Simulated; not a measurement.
**YbN: changes ranked by their effect on the pressure**

```xyz
2
Lattice="0.0000 2.3926 2.3926 2.3926 0.0000 2.3926 2.3926 2.3926 0.0000" Properties=species:S:1:pos:R:3 pbc="T T T"
Yb    0.0000    0.0000    0.0000
N     2.3926    2.3926    2.3926
```

Atom numbers follow the list: Yb1, N2.

The cell is COD entry 9008771, as deposited and not checked against the literature; nothing was relaxed.

Where the f shell is localised, expect the real compound to differ from this run without U.

The calculation used DFT, PBE, all-electron LAPW, scalar-relativistic.

The runs use a Γ-centred 12×12×12 k mesh, Fermi–Dirac smearing of 0.05 eV, basis error target 0.25 meV/atom, no spin polarisation.

Spin–orbit coupling is off unless a change turns it on.

In this reference run the pressure is 1.3 GPa (positive in compression). Each change below is made alone, on the same k mesh, with fractional coordinates held unless an atom is moved; x, y and z are the Cartesian axes.

(1) One change shifts the pressure by -3.0 GPa. Which?
A. functional lda
B. x and y strained by +1.5 %, z held
C. functional r2scan
D. volume scaled by 0.98
E. atom 2 (N) moved by (0.0000, 0.0000, 0.0300) Å
F. functional pbesol

Answers

(1) C. The others give: functional pbesol, -6.6 GPa; x and y strained by +1.5 %, z held, -4.1 GPa; volume scaled by 0.98, +3.1 GPa; functional lda, -11.4 GPa; atom 2 (N) moved by (0.0000, 0.0000, 0.0300) Å, 0.0 GPa.

Run times: 7 timed runs behind this (inputs of 2 atoms) needed 28 s to 2.8 min of wall time each (median 39 s), on one thread (processor not recorded). The program was a development build.
